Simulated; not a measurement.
**SnP: energy and pressure over a range of volumes**

The task here is to estimate one member of a computed series from the others.

Computed with an electronic-structure code (DFT PBE, scalar-relativistic, unless a step's input says otherwise).

## The structure to begin with

It takes space group I4mm (No. 107, tetragonal). Conventional cell: a = 3.831 Å, b = 3.831 Å, c = 5.963 Å, α = 90.00°, β = 90.00°, γ = 90.00°. Sn (site symmetry 4mm) is surrounded by 5 P at 2.55 to 2.74 Å. P (site symmetry 4mm) has 5 Sn at 2.55 to 2.74 Å as nearest neighbours.

As a file:

```xyz
2
Lattice="-1.9155 1.9155 2.9815 1.9155 -1.9155 2.9815 1.9155 1.9155 -2.9815" Properties=species:S:1:pos:R:3 pbc="T T T"
Sn    0.0000    0.0000    0.0000
P     0.0000    0.0000    2.5522
```

Structure: COD 4343767, as refined from experiment and not relaxed.

Atoms are numbered in the order of the input: Sn1, P2.

The first run:

File input.yaml:

```yaml
crystal:
  lattice:
    - [-1.8767298268, 1.8767298268, 2.9211537346]
    - [1.8767298268, -1.8767298268, 2.9211537346]
    - [1.8767298268, 1.8767298268, -2.9211537346]
  atoms:
    - { symbol: Sn, position: [0.0, 0.0, 0.0] }
    - { symbol: P, position: [0.428, 0.428, 0.0] }
kpoints:
  mp_grid: { grid: [13, 13, 13] }
scf:
  occupations: { method: fermi_dirac, width: 0.05 }
hamiltonian:
  xc: pbe
  pseudopotentials: { kind: all_electron, lapw: { basis_error: 0.0005 } }
output:
  forces: true
  stress: true
  eigenvalues: true
```

The run is started by

```sh
> dft run input.yaml --threads 1 --pin off --max-ram 2048MiB --backend cpu --events-out ev --progress --plain --runs-dir out
```

Among the steps run: Volume × 0.9405, LAPW; Volume × 0.9405, PAW; Volume × 0.9405, crystal datasets; Volume × 0.98, LAPW; Volume × 0.98, PAW; Volume × 1.02, LAPW; Volume × 1.02, PAW; Volume × 1.06, LAPW; Volume × 1.06, PAW; Volume × 1.06, crystal datasets.

One of the session's tables, all rows but one given; the rest of the session is left out.

It belongs to the step «Fits». 

```
          method  volume (Å³/atom)  pressure (GPa)  largest force (eV/Å)
            LAPW            20.577            9.04                 0.636
            LAPW            21.442            4.95                 0.479
            LAPW            21.879            3.20                 0.407
            LAPW            22.317            1.64                 0.338
            LAPW            23.192           -1.00                 0.210
             PAW            20.577            9.06                 0.638
             PAW            21.442               ?                     ?
             PAW            21.879            3.21                 0.408
             PAW            22.317            1.64                 0.339
             PAW            23.192           -1.00                 0.211
crystal datasets            20.577            9.04                 0.636
crystal datasets            21.879            3.20                 0.407
crystal datasets            23.192           -1.00                 0.210
```

Q: Estimate the row for PAW, 21.442 from the others.

As computed: pressure (GPa): 4.96; largest force (eV/Å): 0.481. In the column «pressure (GPa)» it lies between LAPW, 21.442 (4.95) and LAPW, 20.577 (9.04).

To keep in mind: Shape and positions are held, so a fully relaxed modulus can be lower. Warnings in the runs' records: gradients without spin orbit, crystal datasets made.

Timing: 13 timed runs behind this (inputs of 2 atoms) took 10 to 76 s of wall time each (median 29 s), on one thread of Arm Neoverse V2. The hosts were shared, and the program was a development build.
